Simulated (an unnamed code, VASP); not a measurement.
Given: the input of a run of the unnamed code on MoP.

The input input.yaml:

```yaml
crystal:
  lattice:
    - [3.223, 0.0, 0.0]
    - [-1.6115, 2.7911998764, 0.0]
    - [0.0, 0.0, 3.191]
  atoms:
    - { symbol: Mo, position: [0.0, 0.0, 0.0] }
    - { symbol: P, position: [0.3333333333, 0.6666666667, 0.5] }
hamiltonian:
  xc: rpbe
  pseudopotentials: { kind: paw }
kpoints:
  mp_grid: { grid: [10, 10, 8] }
scf:
  occupations: { method: gaussian, width: 0.02 }
output:
  forces: true
  stress: true
  eigenvalues: true
```

Potentials or basis: unnamed-code PAW.

The run is started by

```console
$ dft run input.yaml --threads 2 --pin off --max-ram 5632MiB --backend cpu --events-out ev --progress --plain --runs-dir out
```

Translate it to VASP 6.6.1. Potentials there: VASP PAW PBE potentials, release 64 (Mo_sv_GW, P_GW).

As run (the cutoff follows the program's own potentials):

INCAR

```
  ALGO = Normal
  EDIFF = 1E-7
  ENCUT = 550
  GGA = RP
  ISIF = 2
  ISMEAR = 0
  LASPH = True
  LCHARG = True
  LELF = True
  LREAL = False
  LVHAR = True
  LWAVE = False
  NELM = 60
  PREC = Accurate
  SIGMA = 0.02
```

The input KPOINTS:

```
k-points
0
Gamma
  10 10 8
```

Contents of POSCAR:

```
MoP
1.0
    3.2230000000      0.0000000000      0.0000000000
   -1.6115000000      2.7911998764      0.0000000000
    0.0000000000      0.0000000000      3.1910000000
Mo P
1 1
Cartesian
    0.0000000000      0.0000000000      0.0000000000
   -0.0000000002      1.8607999177      1.5955000000
```

Potentials or basis: VASP PAW PBE potentials, release 64 (Mo_sv_GW, P_GW).

Command:

```console
$ cat potpaw_PBE.64/Mo_sv_GW/POTCAR potpaw_PBE.64/P_GW/POTCAR > POTCAR
$ mpirun -np 1 vasp_std > vasp.out
```

Both were run:

|  | VASP | unnamed code | unnamed code less VASP |
| --- | --- | --- | --- |
| gap on the k mesh at the Fermi level (eV) | none | none | - |
| pressure (GPa) | 5.0 | 5.5 | +0.43 |
| largest component of the traceless stress (GPa) | 0.21 | 0.27 | +0.051 |

A gap of «none» marks a metal or a gap that the smearing closes. With one functional, cell and mesh, what is left measures potentials, basis and numerics.

Caveats: the PAW data sets were made with another functional, which shifts forces and pressure a little (VASP); the PAW data sets come from PBE, with cores solved anew for the run's functional, which leaves a small shift of forces and pressure (unnamed code).

Cost of the runs:

|  | unnamed code | VASP |
| --- | --- | --- |
| wall time | 5.6 s | not given |
| run on | 2 threads | 1 core |
| processor | Intel Xeon at 2.5 GHz (Skylake/Cascade Lake) | AMD EPYC 7R43 (Zen 3) |
| launch command | `dft run input.yaml --threads 2 --pin off --max-ram 5632MiB --backend cpu --events-out ev --progress --plain --runs-dir out` | `mpirun -np 1 vasp_std > vasp.out` |

Each time is that of a single run on a host shared with other jobs, which can slow it. A run may also have computed things that aren't shown. The unnamed code was a development build. These times show the scale of the cost.
